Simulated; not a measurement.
**CuCl2: convergence with ecutfock ratio**

Input of the first run (ecutfock ratio 1); the others differ in this setting and in those tied to it:

File input.yaml:

```yaml
crystal:
  lattice:
    - [4.520648, 0.0, 0.0]
    - [0.0, 4.520648, 0.0]
    - [0.0, 0.0, 4.317712]
  atoms:
    - { symbol: Cu, position: [0.0, 0.0, 0.0] }
    - { symbol: Cl, position: [0.0, 0.5, 0.0] }
    - { symbol: Cl, position: [0.5, 0.0, 0.0] }
hamiltonian:
  xc: pbe0
  pseudopotentials: { kind: nc }
kpoints:
  mp_grid: { grid: [3, 3, 3] }
scf:
  occupations: { method: methfessel_paxton, width: 0.1 }
  exx: { ecutfock_ratio: 1 }
output:
  forces: true
  stress: true
  eigenvalues: true
```

Potentials or basis: NC with PseudoDojo standard (PBE files).

Run with:

```bash
$ dft run input.yaml --threads 2 --pin off --max-ram 5632MiB --backend cpu --events-out ev --progress --plain --runs-dir out
```

Measurements of this composition are mostly on another form, of space group No. 12.

Hardware: 2 threads of Intel(R) Xeon(R) Platinum 8488C (Sapphire Rapids), with other jobs on the host.

```tsv
ecutfock ratio	energy less the tightest run, at zero smearing (meV/atom)	SCF cycles	CPU time (s)	peak memory (GiB)
1	-0.05	32	71	1
2	0.00	32	140	4.2
3	0.00	32	150	4.3
4	0.00	32	150	4.4
```

Against the tightest run, the energy stays within 1 meV/atom from 1 on. The tightest run that finished is the yardstick and may itself not be fully converged.

Caveat, for the tightest run too: the k mesh is coarse (spacing up to 0.49 Å⁻¹), so the values aren't converged, least of all with exact exchange; an odd number of electrons without spin polarisation forces a metal; a magnetic or distorted state may lie lower; the run has no spin polarisation.
